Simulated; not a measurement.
Input and command of a calculation (plane waves; scalar-relativistic PAW potentials unless the input names others):

```yaml
crystal:
  lattice:
    - [2.8902925737, 0.0, 0.0]
    - [0.0, 4.8647156942, 0.0]
    - [0.0, 0.0, 26.6809783681]
  atoms:
    - { symbol: Au, position: [0.0, 0.75, 0.2810991372] }
    - { symbol: Au, position: [0.0, 0.25, 0.3436422409] }
    - { symbol: Au, position: [0.5, 0.75, 0.3749137927] }
    - { symbol: Au, position: [0.5, 0.25, 0.4374568964] }
    - { symbol: Au, position: [0.0, 0.75, 0.4687284482] }
    - { symbol: Au, position: [0.0, 0.25, 0.5312715518] }
    - { symbol: Au, position: [0.5, 0.75, 0.5625431036] }
    - { symbol: Au, position: [0.5, 0.25, 0.6250862073] }
    - { symbol: Au, position: [0.0, 0.75, 0.6563577591] }
    - { symbol: Au, position: [0.0, 0.25, 0.7189008628] }
basis:
  ecutwfc: 500
  ecutrho_ratio: 2
kpoints:
  mp_grid: { grid: [12, 7, 1] }
hamiltonian:
  xc: r2scan
scf:
  occupations: { method: gaussian, width: 0.1 }
  max_iter: 50
output:
  forces: true
  eigenvalues: true
  stress: true
efield:
  axis: 3
  dipole_correction: true
  ramp_width: 0.04
```

```bash
dft run input.yaml --threads 4 --pin off --max-ram 10240MiB --backend cpu --events-out ev --progress --plain --runs-dir out
```

Abridged log:
```
Warning: basis.ecutrho_ratio = 2 (ecutrho = 1000 eV) is below the records' recommended 2000 eV
Basis set: ecut = 500 eV, 9535 PW (Γ), exchange–correlation on 72×120×720 points (64 copies of the dense FFT grid, shifted against one another)
Bands: 114, of which v1, the nominal top of the filled ones, is band 95 counted from 1 (94 counted from 0)
Symmetry: 4 space group operations
k-points: 28 of 84
SCF iter   1: F=—  HF=-131632.813359 eV  |F-HF|=—  |Δ(HF+E_count)|=         —  Δρ=1.01e-2  dr2=5.99e-1  dr2_τ=3.22e-2  ethr=1.77e-3  p=0.000 e·Å  D=1.49e-14 V/Å  ΔV_dip= 0.00 eV  dr2_dipole=2.89e-7  V_vac-E_F(+/−)=4.91/4.91 eV  ⟨swp⟩=6.7  Hψ=12745  notcnv=0  defer=144
efield: sawtooth ramp at fractional position 0.9800 (placed from the atoms, in the widest stretch of the axis that holds none; the zero of the levels goes with the place), width 0.0400; the density the first Hamiltonian is built on has a dipole p = 0.000 e·Å; the dipole correction subtracts the counter field D = 1.49e-14 V/Å, which shifts the + side's vacuum level by  0.00 eV against the − side's; the planar-averaged density in the ramp window peaks in size at 2.7e-5 e/Å³
SCF iter   2: F=—  HF=-131632.897371 eV  |F-HF|=—  |Δ(HF+E_count)|=   8.40e-2  Δρ=1.17e-2  dr2=5.14e-1  dr2_τ=6.17e-2  ethr=3.15e-4  p=0.000 e·Å  D=1.33e-5 V/Å  ΔV_dip= 0.00 eV  dr2_dipole=2.69e-7  V_vac-E_F(+/−)=4.89/4.89 eV  ⟨swp⟩=2.1  Hψ=6140  notcnv=0  defer=355
SCF iter   3: F=—  HF=-131632.749602 eV  |F-HF|=—  |Δ(HF+E_count)|=   1.48e-1  Δρ=1.16e-3  dr2=5.46e-3  dr2_τ=4.72e-4  ethr=2.71e-4  p=0.000 e·Å  D=3.85e-6 V/Å  ΔV_dip= 0.00 eV  dr2_dipole=8.22e-8  V_vac-E_F(+/−)=4.95/4.95 eV  ⟨swp⟩=2.0  Hψ=4532  notcnv=0  defer=355
SCF iter   4: F=—  HF=-131632.750237 eV  |F-HF|=—  |Δ(HF+E_count)|=   6.35e-4  Δρ=4.51e-4  dr2=1.75e-3  dr2_τ=1.18e-4  ethr=2.87e-6  p= 0.000 e·Å  D=-1.21e-6 V/Å  ΔV_dip=0.00 eV  dr2_dipole=6.12e-9  V_vac-E_F(+/−)=4.98/4.98 eV  ⟨swp⟩=3.0  Hψ=6519  notcnv=0  defer=355
SCF iter   5: F=—  HF=-131632.749848 eV  |F-HF|=—  |Δ(HF+E_count)|=   3.89e-4  Δρ=1.78e-4  dr2=8.62e-5  dr2_τ=3.73e-6  ethr=9.19e-7  p= 0.000 e·Å  D=-5.03e-7 V/Å  ΔV_dip=0.00 eV  dr2_dipole=8.97e-11  V_vac-E_F(+/−)=4.98/4.98 eV  ⟨swp⟩=2.0  Hψ=4379  notcnv=0  defer=355
SCF iter   6: F=—  HF=-131632.749743 eV  |F-HF|=—  |Δ(HF+E_count)|=   1.04e-4  Δρ=4.78e-5  dr2=1.22e-5  dr2_τ=1.04e-6  ethr=4.54e-8  p=0.000 e·Å  D=2.49e-7 V/Å  ΔV_dip= 0.00 eV  dr2_dipole=2.89e-10  V_vac-E_F(+/−)=4.98/4.98 eV  ⟨swp⟩=3.4  Hψ=6977  notcnv=0  defer=355
SCF iter   7: F=—  HF=-131632.749742 eV  |F-HF|=—  |Δ(HF+E_count)|=   1.06e-6  Δρ=2.05e-5  dr2=2.20e-6  dr2_τ=6.13e-8  ethr=6.40e-9  p= 0.000 e·Å  D=-1.93e-8 V/Å  ΔV_dip=0.00 eV  dr2_dipole=1.18e-11  V_vac-E_F(+/−)=4.98/4.98 eV  ⟨swp⟩=2.0  Hψ=4218  notcnv=0  defer=355
SCF iter   8: F=-131632.749742 eV  HF=-131632.749742 eV  |F-HF|=3.20e-10  |Δ(HF+E_count)|=   3.64e-7  Δρ=5.30e-6  dr2=6.72e-8  dr2_τ=1.78e-9  ethr=5.26e-11  p= 0.000 e·Å  D=-1.17e-10 V/Å  ΔV_dip=0.00 eV  dr2_dipole=4.62e-13  V_vac-E_F(+/−)=4.98/4.98 eV  ⟨swp⟩=14.3  Hψ=19328  notcnv=0
WARN: efield: at this solve's end the planar-averaged density reaches -2.37e-5 e/Å³ inside the ramp window [0.9425, 0.0575] (bound 1e-5 e/Å³); the window's nearer edge stands 5.97 Å from this solve's nearest atom along the axis. Its work functions, free energy, forces, stress, dipole, levels and responses can be off, and this figure does not tell by how much. A short vacuum, a low `basis.ecutwfc` or `basis.ecutrho_ratio` and negative occupations (`scf.occupations.method`) can put density there. See the manual's quickstart, § The vacuum guard
SCF 1 converged in 8 iterations: F = -131632.749742 eV  dr2 = 6.72e-8
SCF converged after 8 iterations
Free energy (F): -131632.749742 eV
Harris-Foulkes:  -131632.749742 eV  (|F-HF|=3.20e-10)
Internal energy: -131632.735476 eV  (E = F + TS)
E sigma→0 (E₀):  -131632.742609 eV
Entropy (-TS):   -0.014266 eV (-1.427 meV/atom)
Fermi energy:    6.494337 eV
Dipole field:    D = -0.000001 V/Å  (p = -0.000001 e·Å, saw-weighted, corrected)
Work function:   Φ+ = 4.9758 eV   Φ− = 4.9758 eV
Levels:          The Fermi level and band energies are counted from a zero that moves with the ramp; work functions are not
Vacuum region:   at the solve's end the planar-averaged density reaches -2.37e-5 e/Å³ inside the ramp window [0.9425, 0.0575] (bound 1e-5 e/Å³)
--- Forces (eV/Å), atoms counted from 1 ---
  atom   1  Au     0.00000000     0.00000000     0.57031314
  atom   2  Au     0.00000000     0.00000000    -0.34082834
  atom   3  Au     0.00000000     0.00000000    -0.27286521
  atom   4  Au     0.00000000     0.00000000     0.05433909
  atom   5  Au     0.00000000     0.00000000    -0.01597941
  atom   6  Au     0.00000000     0.00000000     0.01598018
  atom   7  Au     0.00000000     0.00000000    -0.05433926
  atom   8  Au     0.00000000     0.00000000     0.27286598
  atom   9  Au     0.00000000     0.00000000     0.34082665
  atom  10  Au     0.00000000     0.00000000    -0.57031006
--- Stress (GPa, compression-positive) ---
       -2.677195       0.000000       0.000000
        0.000000      -1.682593       0.000000
        0.000000       0.000000      -0.888384
  P = ⅓ Tr σ = -1.7494 GPa (-17.494 kbar)
settings of this run that can trade accuracy for cost: basis.ecutrho_ratio < 4. Do not mix this run's numbers with those of runs without the same settings; the input reference describes each key
```

One setting here is unusual or wrong in general: a density cutoff too low for products of the waves, which reach up to 4 times the waves' cutoff (basis.ecutrho_ratio: not typed → 2). For this cell it did little harm to the result: the run converged in 8 SCF iterations (reference: 9) with an energy at zero smearing 0.99 meV/atom below the reference's, pressure -1.75 GPa (averaged over a cell that holds vacuum), largest force 0.570 eV/Å, no gap on the mesh. A reference run from the same start on usual settings converged with pressure -1.78 GPa (averaged over a cell that holds vacuum), largest force 0.571 eV/Å, no gap on the mesh.

It took 51 s on 4 threads of Arm Neoverse V2, on a shared host, peak memory 2.1 GiB.